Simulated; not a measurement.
# CaAl₂SiO₆: field gradients at two levels of theory

Cell: a computed structure from the Materials Project (it need not be an observed phase), atoms as given.

```cif
data_CaAl2SiO6
_symmetry_space_group_name_H-M 'C2'
_symmetry_Int_Tables_number 5
_cell_length_a 9.7211
_cell_length_b 8.7215
_cell_length_c 5.3371
_cell_angle_alpha 90.000
_cell_angle_beta 106.084
_cell_angle_gamma 90.000
loop_
_atom_site_label
_atom_site_type_symbol
_atom_site_symmetry_multiplicity
_atom_site_Wyckoff_symbol
_atom_site_fract_x
_atom_site_fract_y
_atom_site_fract_z
Ca1 Ca 2 a 0.5000 0.1887 0.0000
Ca2 Ca 2 b 0.5000 0.8109 0.5000
Al3 Al 4 c 0.2850 0.9011 0.9614
Al5 Al 2 a 0.5000 0.5907 0.0000
Al6 Al 2 b 0.5000 0.4089 0.5000
Si Si 4 c 0.7095 0.0956 0.5339
O9 O 4 c 0.0956 0.9176 0.8624
O10 O 4 c 0.3719 0.7298 0.0714
O11 O 4 c 0.3564 0.9860 0.7236
O15 O 4 c 0.8869 0.0822 0.6185
O16 O 4 c 0.6383 0.2637 0.4462
O17 O 4 c 0.6466 0.0244 0.7636
```

One atom of each set is listed; the run and its k-mesh use a cell of 20 atoms with edges of 6.53, 6.53, 5.34 Å.

First run. The numbers come from a DFT calculation (PBE, plane waves and PAW, scalar-relativistic, 420 eV cutoff, Γ-centred 3×3×4 k-points, Fermi–Dirac smearing 0.02 eV).

```tsv
site	V_zz (10²¹ V/m²)	η
Ca1	3.26	0.53
Ca2	3.96	0.54
Al3	-2.69	0.43
Al5	2.39	0.27
Al6	-2.36	0.12
Si	-1.64	0.64
O9	-3.87	0.33
O10	4.71	0.41
O11	5.71	0.26
O15	5.57	0.64
O16	6.90	0.16
O17	5.77	0.32
```

Second run. The same atoms and settings, except that the functional is r2SCAN and the cutoff is 500 eV.

Question: What does the second run give?

Answer: 

| site | V_zz | η | change of V_zz |
| --- | --- | --- | --- |
| Ca1 | 3.36 | 0.54 | +0.10 |
| Ca2 | 4.07 | 0.52 | +0.11 |
| Al3 | -2.67 | 0.44 | +0.02 |
| Al5 | 2.37 | 0.28 | -0.02 |
| Al6 | -2.32 | 0.14 | +0.04 |
| Si | -1.65 | 0.64 | -0.01 |
| O9 | -3.89 | 0.32 | -0.02 |
| O10 | 4.63 | 0.39 | -0.08 |
| O11 | 5.70 | 0.28 | -0.01 |
| O15 | 5.58 | 0.64 | +0.01 |
| O16 | 6.89 | 0.14 | -0.01 |
| O17 | 5.72 | 0.35 | -0.05 |

The largest change of V_zz is on Ca2, from 3.96 to 4.07. In per cent, |V_zz| changes by +3 on Ca, -2 to -1 on Al, +1 on Si, -2 to +1 on O (all sites that start above 0.5).

For the second run: At this cell the r2SCAN pressure is -6 GPa, so with r2SCAN the cell would shrink if it were relaxed. The entry's cell may itself be off. The largest force is 0.3 eV/Å, so the atoms aren't at the calculated equilibrium and relaxing them would move these values. With these PAW files V_zz is typically within 2 to 3 % of all-electron values, but misses above 10 % occur on Al.

Run times: of two timed runs behind this (inputs of 20 atoms), the shorter took 33 s of wall time and the longer 66 s, on one thread of Arm Neoverse V2. Launch command: `dft run input.yaml --threads 1 --pin off --max-ram 2560MiB --backend cpu --events-out ev --progress --plain --runs-dir out`. The hosts were shared, and the program was a development build.
